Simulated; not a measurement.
Te2Au: relaxation of cell and atoms with PBEsol

The system is Te2Au.

```
Au Te
1.0
     3.59735   -2.20730    0.00000
     3.59735    2.20730    0.00000
    -0.00336    0.00000    5.07030
Au Te
1 2
Direct
  0.00000 0.00000 0.00000
  0.31065 0.31065 0.71167
  0.68935 0.68935 0.28833
```

* Program: an electronic-structure code
* Task: relaxation of cell and atoms
* Functional: PBEsol
* Potentials or basis: built-in PAW
* Cutoff: 420 eV (not typed: the program's choice for these potentials)
* k mesh: 7 × 7 × 5
* Occupations: fermi-dirac, width 0.05 eV
* Spin: no spin polarisation

```
Relaxed volume                         : 25.37 Å³/atom
Relaxed cell                           : a = 4.151 Å, b = 4.151 Å, c = 5.106 Å, α = 89.64°, β = 89.64°, γ = 59.90°
Space group after relaxing (to 0.05 Å) : C2/m (No. 12)
Energy gained by relaxing              : 33.7 meV/atom
Ionic steps                            : 8
Pressure after relaxing                : 0.0 GPa
Largest force after relaxing           : 0.004 eV/Å
```

Forces in eV/Å, atoms in the order of the input:
```
Au   0.000  0.000  0.000
Te   0.002  0.000  0.004
Te  -0.002  0.000 -0.004
```

Step by step:
| step | energy change (eV) | largest force (eV/Å) | volume (Å³) |
| --- | --- | --- | --- |
| 1 | 0.0000 | 0.1312 | 80.52 |
| 2 | -0.0425 | 0.4001 | 74.35 |
| 3 | -0.0884 | 0.1876 | 76.17 |
| 4 | -0.0988 | 0.0123 | 76.00 |
| 5 | -0.1012 | 0.0272 | 76.24 |
| 6 | -0.1015 | 0.0597 | 75.99 |
| 7 | -0.1019 | 0.0045 | 76.12 |
| 8 | -0.1010 | 0.0041 | 76.12 |

Final structure:
```cif
data_structure
_symmetry_space_group_name_H-M 'P 1'
_symmetry_Int_Tables_number 1
_cell_length_a 4.1510
_cell_length_b 4.1510
_cell_length_c 5.1063
_cell_angle_alpha 89.641
_cell_angle_beta 89.641
_cell_angle_gamma 59.898
_cell_volume 76.12
loop_
_atom_site_label
_atom_site_type_symbol
_atom_site_fract_x
_atom_site_fract_y
_atom_site_fract_z
_atom_site_occupancy
Au1 Au 0.00000 0.00000 0.00000 1
Te1 Te 0.32605 0.32605 0.71025 1
Te2 Te 0.67395 0.67395 0.28975 1
```

Wall time 36 s on 2 threads of Arm Neoverse V1 (shared host), peak memory 0.45 GiB.

Caveat: the plane-wave basis is chosen anew once the cell has moved, so the energies of steps on either side of that aren't comparable; the PAW data sets come from PBE, with cores solved anew for the run's functional, which leaves a small shift of forces and pressure. Spin-orbit coupling is left out, which matters for the levels of Au, Te.
